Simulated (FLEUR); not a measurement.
The system is CuO.

```xyz
4
Lattice="2.8795 0.0000 0.0000 0.0391 2.8793 0.0000 0.0175 0.0172 5.1763" Properties=species:S:1:pos:R:3 pbc="T T T"
Cu    0.0195    1.4396    0.0000
Cu    1.4485    0.0086    2.5882
O     2.8881    0.0177    3.8817
O     0.0479    2.8788    1.2947
```

The cell comes from a database or a generator and needn't be the stable form of this composition.

Program: FLEUR MaX-R8.1 (later development tree). Alike in all runs: task single point; level PBE; potentials or basis all-electron, FLAPW; no spin polarisation; cell as given; k mesh 9 × 9 × 5; smearing fermi-dirac 0.05 eV. Hardware: 1 thread of Arm Neoverse V2, on a shared host.

Order these runs on this cell by their wall time, lowest first.
A. inpgen profile fast; gmax 20 1/bohr; lmax Cu 5, O 4; lnonsphr Cu 3, O 3; kmax 4 1/bohr
B. inpgen profile moderate; gmax 22.5 1/bohr; lmax Cu 7, O 6; lnonsphr Cu 5, O 4; kmax 4.5 1/bohr
C. inpgen profile precise; gmax 25 1/bohr; lmax Cu 10, O 7; lnonsphr Cu 8, O 5; kmax 5 1/bohr

A (190 s), B (400 s), C (970 s).

Caveats: the run has no spin polarisation; the plane-wave cutoff is short for the small spheres of the light atoms, so energies, forces and moduli aren't converged (some runs).
